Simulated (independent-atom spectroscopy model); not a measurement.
**Simulated characterisation of CeRh₃**

Density 11.449 g/cm³ (from a cell in the Crystallography Open Database); formula mass 449 g/mol; mass fractions Ce 31.2 %, Rh 68.8 %.

**Ion backscattering.** Calculated for a thin film: kinematic factor at the mean atomic weight, Rutherford cross section in the laboratory frame with L'Ecuyer screening, area = atoms × cross section. Energy loss, isotope splitting and nuclear resonances are left out, resolution is ideal, and atoms about as light as the ion give no peak.

Conditions: 2 MeV ⁴He ions, scattering angle 160°.

```tsv
energy (keV)	assignment	relative intensity	kinematic factor	cross section (b/sr)
1720	Rh	100.0	0.8599	2.76
1790	Ce	55.3	0.8951	4.58
```

**Neutron scattering length density.** Computed from tabulated neutron scattering lengths and cross sections; absorption goes as the wavelength, and magnetic scattering is left out. The compound holds a resonant absorber, so the scattering length and the 1/v rule are uncertain.

Wavelength 6 Å.

| Property | Result |
| --- | --- |
| Scattering length density | 3.46 × 10⁻⁶ Å⁻² |
| Absorption coefficient | 22.3 cm⁻¹ |
| Incoherent coefficient | 0.0138 cm⁻¹ |
| N × coherent cross section (no crystal structure) | 0.245 cm⁻¹ |
| 1/e length, absorption and incoherent | 0.448 mm |
| X-ray scattering length density at Cu Kα (rₑNΣf₁, Henke) | 82.9 × 10⁻⁶ Å⁻² |
